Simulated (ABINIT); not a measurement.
Crystal: LaTe.

```
CELL_PARAMETERS angstrom
0.00000 3.21800 3.21800
3.21800 0.00000 3.21800
3.21800 3.21800 0.00000
ATOMIC_POSITIONS crystal
La 0.00000 0.00000 0.00000
Te 0.50000 0.50000 0.50000
```

Program: ABINIT 10.8.3 (patched build). Alike in all runs: potentials or basis JTH PAW PBE v2.0; no spin polarisation; cell as given; smearing fermi-dirac 0.05 eV.

Q: Order these runs on this cell by their pressure, lowest first.
A. level BLYP; k mesh 7 × 7 × 7; cutoff (eV) 544; fine-grid cutoff 1088.46 eV
B. level r2SCAN; k mesh 6 × 6 × 6; cutoff (eV) 653; fine-grid cutoff 1251.72 eV
C. level PBEsol; k mesh 6 × 6 × 6; cutoff (eV) 544; fine-grid cutoff 1088.46 eV
D. level HCTH407; k mesh 7 × 7 × 7; cutoff (eV) 544; fine-grid cutoff 1088.46 eV

A: C (-1.2 GPa), B (1.7 GPa), D (3.4 GPa), A (5.1 GPa).

Caveats: the PAW data sets were made with another functional, which shifts forces and pressure a little.

Runs at the PBE level aren't shown here.

Wall time of the runs with 2 atoms in the input: PBEsol single point, 18 s; r2SCAN single point, 55 s; BLYP band structure, 72 s; HCTH407 band structure, 86 s. They ran on one thread of Arm Neoverse V2. Each time covers all that its run computed. The hosts were shared, so the times are rough.
